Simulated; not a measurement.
BAs with Be replacing B — gradients around a point defect

Defect: Be replacing B, cell charge -1, 54 atoms; a supercell of BAs (zinc blende type, F-43m) built from a structure deposited in the COD, with all atoms left at the host's positions.

Space group F-43m (No. 216); a = 14.3310 Å.

| site | Wyckoff | site symmetry | x | y | z |
| --- | --- | --- | --- | --- | --- |
| Be | 4a | -43m | 0.0000 | 0.0000 | 0.0000 |
| B2 | 48h | ..m | 0.1667 | 0.0000 | 0.1667 |
| B5 | 16e | .3m | 0.3333 | 0.8333 | 0.1667 |
| B9 | 16e | .3m | 0.6667 | 0.6667 | 0.3333 |
| B15 | 24f | 2.mm | 0.5000 | 0.6667 | 0.5000 |
| As28 | 16e | .3m | 0.0833 | 0.9167 | 0.0833 |
| As29 | 24g | 2.mm | 0.2500 | 0.9167 | 0.2500 |
| As33 | 48h | ..m | 0.5833 | 0.7500 | 0.4167 |
| As41 | 16e | .3m | 0.4167 | 0.5833 | 0.4167 |
| As54 | 4c | -43m | 0.7500 | 0.2500 | 0.7500 |

One atom of each set is listed; the run and its k-mesh use a cell of 54 atoms with edges of 10.13, 10.13, 10.13 Å.

Level of theory: DFT, PBE, plane waves and PAW, scalar-relativistic, 420 eV cutoff, Γ-centred 2×2×2 k-points, Fermi–Dirac smearing 0.01 eV, cell charge -1.

Conventions: |V_zz| ≥ |V_yy| ≥ |V_xx|, η = (V_xx − V_yy)/V_zz, C_Q = eQV_zz/h.

Moments used: Q(9Be) = 52.88 mb; Q(75As) = 311.0 mb; Q(11B) = 40.59 mb.

(1) List the sites by distance from the defect with their parameters.

Answers

(1) The run is not spin-polarised.

```
site  atoms alike  distance (Å)  V_zz (10²¹ V/m²)     η  C_Q (MHz)
  Be            1          0.00              0.00     –          0
As28            4          2.07            -16.24  0.00       -122
  B2           12          3.38             -0.21  0.33     -0.206
As33           12          3.96              0.86  0.72       6.49
 B15            6          4.78             0.025  0.67      0.025
As29            6          5.21             -1.43  0.97      -10.8
  B5            4          5.85             0.053  0.00      0.052
  B9            4          5.85             0.050  0.00      0.049
As41            4          6.21             -0.23  0.00      -1.76
As54            1          6.21              0.00     –          0
```

In the pure host every site is cubic and has no gradient, so all of these come from the defect and its images; values under about 0.05 can also be numerical noise.

The impurity has 4 As at 2.07 Å.

The defect repeats with the cell of 54 atoms, so it feels its images. As29, B5, B9, As41 and As54 lie about as near to a second image as to the first, so V_zz and η there (zeros too) aren't those beside a lone defect. A uniform background compensates the cell's charge. The neighbours have not yet relaxed around the defect (largest force 0.76 eV/Å), and relaxing can change the values around it severalfold. Where η is near 1 the sign of V_zz means little.

The run took 93 s of wall time (93 s of CPU time) and 1.6 GiB at its peak, on 1 thread of Arm Neoverse V1 (aarch64; 8 cores open to the job, memory cap 3.0 GiB, no GPU), a shared host with a load of 0.8 a core.
